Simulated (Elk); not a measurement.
Set up this calculation in Elk 11.2.3 (patched build), as the native input.

```yaml
Task: band structure
Functional: TB-mBJ
Potentials_or_basis: APW+lo
rgkmax: 8
k_mesh: 7 × 7 × 7
Occupations: fermi-dirac, width 0.05 eV
Spin: no spin polarisation
Band_path: G-X-W-K-G-L-U-W-L-K
tasks: "[0, 21]"
Muffin-tin_radii: Te 2.6, Pb 2.8 bohr
gmaxvr: 14
lmaxapw: 9
lmaxo: 8
nrmtscf: 1.5
nempty: 8
epsengy: 1e-05
maxscl: 120
mixtype: 1
beta0: 0.15
metagga: yes
```

Crystal: TePb.

```
CELL_PARAMETERS angstrom
0.00000 3.23100 3.23100
3.23100 0.00000 3.23100
3.23100 3.23100 0.00000
ATOMIC_POSITIONS crystal
Pb 0.00000 0.00000 0.00000
Te 0.50000 0.50000 0.50000
```

One way to write it, as run:

elk.in

```
tasks
  0
  21

xctype
  100 208 12

rgkmax
  8.0

gmaxvr
  14.0

lmaxapw
  9

lmaxo
  8

nrmtscf
  1.5

nempty
  8

epsengy
  1e-05

maxscl
  120

stype
  3

swidth
  0.001837466

mixtype
  1

beta0
  0.15

metagga
  .true.

plot1d
  10 80
  0.0 0.0 0.0
  0.5 0.0 0.5
  0.5 0.25 0.75
  0.375 0.375 0.75
  0.0 0.0 0.0
  0.5 0.5 0.5
  0.625 0.25 0.625
  0.5 0.25 0.75
  0.5 0.5 0.5
  0.375 0.375 0.75

sppath
  './'

avec
  0.00000000000 6.10570510867 6.10570510867
  6.10570510867 0.00000000000 6.10570510867
  6.10570510867 6.10570510867 0.00000000000

atoms
  2
  'Pb.in'
  1
  0.0000000000 0.0000000000 0.0000000000   0.000 0.000 0.000
  'Te.in'
  1
  0.5000000000 0.5000000000 0.5000000000   0.000 0.000 0.000

ngridk
  7 7 7
```

Pb.in

```
 'Pb'                                       : spsymb
 'lead'                                     : spname
  -82.0000                                  : spzn
   377702.4943                              : spmass
  0.220863E-06    2.8000    53.2955    700    : rminsp, rmt, rmaxsp, nrmt
  24                                        : nstsp
   1   0   1   2.00000  T                   : nsp, lsp, ksp, occsp, spcore
   2   0   1   2.00000  T
   2   1   1   2.00000  T
   2   1   2   4.00000  T
   3   0   1   2.00000  T
   3   1   1   2.00000  T
   3   1   2   4.00000  T
   3   2   2   4.00000  T
   3   2   3   6.00000  T
   4   0   1   2.00000  T
   4   1   1   2.00000  T
   4   1   2   4.00000  T
   4   2   2   4.00000  T
   4   2   3   6.00000  T
   4   3   3   6.00000  T
   4   3   4   8.00000  T
   5   0   1   2.00000  T
   5   1   1   2.00000  T
   5   1   2   4.00000  T
   5   2   2   4.00000  F
   5   2   3   6.00000  F
   6   0   1   2.00000  F
   6   1   1   1.00000  F
   6   1   2   1.00000  F
   1                                        : apword
    0.1500   0  F                           : apwe0, apwdm, apwve
   0                                        : nlx
   5                                        : nlorb
   0   2                                    : lorbl, lorbord
    0.1500   0  F                           : lorbe0, lorbdm, lorbve
    0.1500   1  F
   1   2                                    : lorbl, lorbord
    0.1500   0  F                           : lorbe0, lorbdm, lorbve
    0.1500   1  F
   2   2                                    : lorbl, lorbord
    0.1500   0  F                           : lorbe0, lorbdm, lorbve
    0.1500   1  F
   2   2                                    : lorbl, lorbord
    0.1500   0  F                           : lorbe0, lorbdm, lorbve
   -0.7322   0  T
   0   2                                    : lorbl, lorbord
    0.1500   0  F                           : lorbe0, lorbdm, lorbve
   -0.4439   0  T
```

Te.in

```
 'Te'                                       : spsymb
 'tellurium'                                : spname
  -52.0000                                  : spzn
   232600.5708                              : spmass
  0.277350E-06    2.6000    40.9670    600    : rminsp, rmt, rmaxsp, nrmt
  17                                        : nstsp
   1   0   1   2.00000  T                   : nsp, lsp, ksp, occsp, spcore
   2   0   1   2.00000  T
   2   1   1   2.00000  T
   2   1   2   4.00000  T
   3   0   1   2.00000  T
   3   1   1   2.00000  T
   3   1   2   4.00000  T
   3   2   2   4.00000  T
   3   2   3   6.00000  T
   4   0   1   2.00000  T
   4   1   1   2.00000  T
   4   1   2   4.00000  T
   4   2   2   4.00000  F
   4   2   3   6.00000  F
   5   0   1   2.00000  F
   5   1   1   2.00000  F
   5   1   2   2.00000  F
   1                                        : apword
    0.1500   0  F                           : apwe0, apwdm, apwve
   0                                        : nlx
   5                                        : nlorb
   0   2                                    : lorbl, lorbord
    0.1500   0  F                           : lorbe0, lorbdm, lorbve
    0.1500   1  F
   1   2                                    : lorbl, lorbord
    0.1500   0  F                           : lorbe0, lorbdm, lorbve
    0.1500   1  F
   2   2                                    : lorbl, lorbord
    0.1500   0  F                           : lorbe0, lorbdm, lorbve
    0.1500   1  F
   2   2                                    : lorbl, lorbord
    0.1500   0  F                           : lorbe0, lorbdm, lorbve
   -1.5022   0  T
   0   2                                    : lorbl, lorbord
    0.1500   0  F                           : lorbe0, lorbdm, lorbve
   -0.5594   0  T
```

Potentials or basis: APW+lo.

Command:

```sh
$ OMP_NUM_THREADS=2 elk
```

It gave:

```json
{"Band gap along the path": "1.11 eV, direct"}
```

Caveat: this is a model potential without an energy functional, so only levels have meaning; this odd mesh misses L, where the gap lies, so gap, dielectric constants and Born charges aren't listed; spin-orbit coupling is left out, which moves the levels of the heavy elements; some core charge leaks from the spheres.

Run time: 88 s on 2 threads of Arm Neoverse V2, on a shared host, peak memory 0.23 GiB.
